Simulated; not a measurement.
## Exact exchange in BaS2: computed gaps and pressures at one geometry

```
Ba S
1.0
     4.61295   -2.37208    0.00255
     4.61295    2.37208    0.00255
    -4.23522    0.00000    7.95955
Ba S
2 4
Direct
  0.85966 0.14034 0.25000
  0.14034 0.85966 0.75000
  0.80397 0.51636 0.02174
  0.48364 0.19603 0.47826
  0.19603 0.48364 0.97826
  0.51636 0.80397 0.52174
```

All runs: unnamed code, plane waves and PAW, scalar-relativistic (no spin–orbit coupling), 4×4×2 k-mesh, Gaussian smearing of 0.05 eV, no spin polarisation. Semilocal reference PBE: gap 1.53 eV, pressure 1.2 GPa. The hybrids carry no U.

(1) Order these functionals by the gap that they give, smallest first.
A. PBE0-type hybrid with an exact-exchange fraction of 0.4
B. r2SCAN0
C. HSE06-type hybrid with an exact-exchange fraction of 0.35
D. PBE0
E. PBE0-type hybrid with an exact-exchange fraction taken as 1/ε∞

(2) What are the full results?

## Answers

(1) E (2.92 eV), C (3.07 eV), D (3.35 eV), B (3.54 eV), A (4.48 eV).

(2) 
```
                                                    functional      gap  pressure (GPa)  cutoff (eV)  core-seconds
PBE0-type hybrid with an exact-exchange fraction taken as 1/ε∞  2.92 eV             0.6          420           500
     HSE06-type hybrid with an exact-exchange fraction of 0.35  3.07 eV             0.2          420           150
                                                          PBE0  3.35 eV             0.4          420           140
                                                       r2SCAN0  3.54 eV             0.4          500           240
       PBE0-type hybrid with an exact-exchange fraction of 0.4  4.48 eV             0.0          420           160
```

In the PBE0 form the gap grows almost linearly with the exact-exchange fraction, by 0.74 eV for each tenth. The dielectric-dependent PBE0 form takes the fraction 0.192 = 1/ε∞, that is ε∞ = 5.2. On shared hosts the hybrid runs at the reference's cutoff took roughly 21 to 74 times the core time of the semilocal one on the same mesh, with some more bands.

Caveats: core times come from shared hosts and scatter; gaps are read on a coarse mesh; stress loosely converged.

Hardware for the timed runs behind this: 4 threads of Arm Neoverse V1. The machines were shared, and the program was a development build.
